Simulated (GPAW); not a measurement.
Pd:

```xyz
1
Lattice="0.0000 1.9465 1.9465 1.9465 0.0000 1.9465 1.9465 1.9465 0.0000" Properties=species:S:1:pos:R:3 pbc="T T T"
Pd    0.0000    0.0000    0.0000
```

```yaml
Program: GPAW 26.7.0
Task: relaxation of cell and atoms
Functional: BLYP
Potentials_or_basis: PAW data sets generated in the run's folder for this functional
Cutoff: 600 eV
Basis: pw
k_mesh: 12 × 12 × 12
Occupations: fermi-dirac, width 0.05 eV
Spin: no spin polarisation
```

At the start: pressure 17.9 GPa; volume 14.75 Å³/atom.

Task: Where does the relaxation end?

Result: Over 7 steps the energy falls by 77.4 meV/atom and the volume is 16.37 Å³/atom (+11.0 %); space group Fm-3m (No. 225, to 0.05 Å).

Step by step:
| step | energy change (eV) | largest force (eV/Å) | pressure (GPa) | volume (Å³) |
| --- | --- | --- | --- | --- |
| 1 | 0.0000 | 0.0000 | 17.90 | 14.75 |
| 2 | -0.0585 | 0.0000 | 7.94 | 15.50 |
| 3 | -0.0743 | 0.0000 | -2.65 | 16.66 |
| 4 | -0.0749 | 0.0000 | -2.40 | 16.63 |
| 5 | -0.0758 | 0.0000 | -1.93 | 16.56 |
| 6 | -0.0768 | 0.0000 | -1.25 | 16.47 |
| 7 | -0.0774 | 0.0000 | -0.43 | 16.37 |

Final structure:
```xyz
1
Lattice="0.0000 2.0152 2.0152 2.0152 0.0000 2.0152 2.0152 2.0152 0.0000" Properties=species:S:1:pos:R:3 pbc="T T T"
Pd    0.0000    0.0000    0.0000
```

Caveat: the real-space grid changes only in steps as the cell moves; the volume moved by +11 % from the deposited cell, more than functionals usually miss.

Cost: the BLYP cell relaxation behind this took 90 s of wall time on one thread of Arm Neoverse V1. The host was shared with other jobs.
